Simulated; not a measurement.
Runs of the program on NbW. It takes space group Cmmm (No. 65, orthorhombic). Conventional cell: a = 3.235 Å, b = 4.547 Å, c = 4.598 Å, α = 90.00°, β = 90.00°, γ = 90.00°. W (site symmetry mmm) has 4 W at 2.79 Å and 4 Nb at 2.81 Å as nearest neighbours. Nb (site symmetry mmm) is surrounded by 4 Nb at 2.79 Å and 4 W at 2.81 Å. The cell comes from a database or a generator and needn't be the stable form of this composition.

```csv
task,level,spin,k mesh,cutoff (eV),atoms under strain,q mesh,points for each segment of the path,gap on the mesh (eV),pressure (GPa),V0 of scaled cells (Å³/atom),B0 (GPa)
elastic constants,PBEsol,off,8 × 8 × 6,420,clamped,-,-,none,-6.8,-,-
phonons,PBEsol,off,8 × 8 × 6,420,-,2 × 2 × 2,8,none,-,-,-
equation of state,r2SCAN,off,10 × 10 × 6,500,-,-,-,-,-,16.76,(b)
equation of state,LDA,off,10 × 10 × 6,420,-,-,-,-,-,16.12,262
band structure,PBEsol,"SOC, no magnetisation",10 × 10 × 6,420,-,-,14,none,(a),-,-
```

Alike in all rows: potentials or basis built-in PAW; cell as given; smearing fermi-dirac 0.05 eV.

Fill in the values left out.

(a) -6.6; (b) 242.

Caveats: the PAW data sets come from PBE, with cores solved anew for the run's functional, which leaves a small shift of forces and pressure (some runs); the cell was scaled at fixed shape and fractional positions, which overstates the stiffness of a crystal with free parameters, most of all of layers and chains (some runs); the cell is more than 3 GPa from zero pressure, which shifts response properties (some runs); elastic constants of metals need much finer meshes, so these are rough (some runs); the PAW data sets were made with another functional, which shifts forces and pressure a little (some runs).

A k mesh can miss the band edges, and rows without SOC leave out spin-orbit coupling on Nb, W.

A gap of «none» marks a metal or a gap under the smearing width.

Wall-clock times: PBEsol band structure with spin-orbit coupling (2 atoms), 15 s on 2 threads; PBEsol elastic-constant run (2 atoms), 17 s on 2 threads; LDA equation of state (2 atoms), 25 s on one thread; r2SCAN equation of state (2 atoms), 26 s on 2 threads; PBEsol phonon run, 61 s on 2 threads. They ran on Intel Xeon 6975P-C (Granite Rapids) or Intel Xeon at 2.3 GHz. This isn't a like-for-like benchmark. The hosts were shared, and the program was a development build.
